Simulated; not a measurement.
The system is GaN.

```xyz
4
Lattice="3.1800 0.0000 0.0000 -1.5900 2.7540 0.0000 0.0000 0.0000 5.1660" Properties=species:S:1:pos:R:3 pbc="T T T"
Ga    1.5900    0.9180    2.5830
Ga    0.0000    1.8360    0.0000
N     1.5900    0.9180    4.5203
N     0.0000    1.8360    1.9373
```

Base run:

- Program: an electronic-structure code
- Functional: PBEsol
- Potentials or basis: all-electron LAPW, scalar-relativistic
- Cutoff: 395 eV (chosen from the basis error)
- Basis error allowed: 0.002 eV/atom
- k mesh: 10 × 10 × 5
- Occupations: fermi-dirac, width 0.05 eV
- Spin: no spin polarisation

Its results: band gap on the k mesh 1.92 eV, direct; pressure 1.0 GPa; largest force 0.133 eV/Å.

Question: After a change of settings the same cell gave: band gap on the k mesh 1.98 eV, direct; pressure -4.3 GPa; largest force 0.126 eV/Å. Which change was it?
A. functional from PBEsol to r2SCAN
B. functional from PBEsol to PBE
C. functional from PBEsol to LDA

Answer: C.

LDA binds more tightly than PBEsol, so the same cell stands under less pressure.

Wall-clock times with 4 atoms in the input: LDA band structure, 12 s; PBE band structure, 12 s; PBEsol band structure, 12 s; r2SCAN band structure, 14 s. They ran on 2 threads of Intel Xeon 6975P-C (Granite Rapids). This isn't a like-for-like benchmark. The hosts were shared, so the times are rough. The program was a development build.
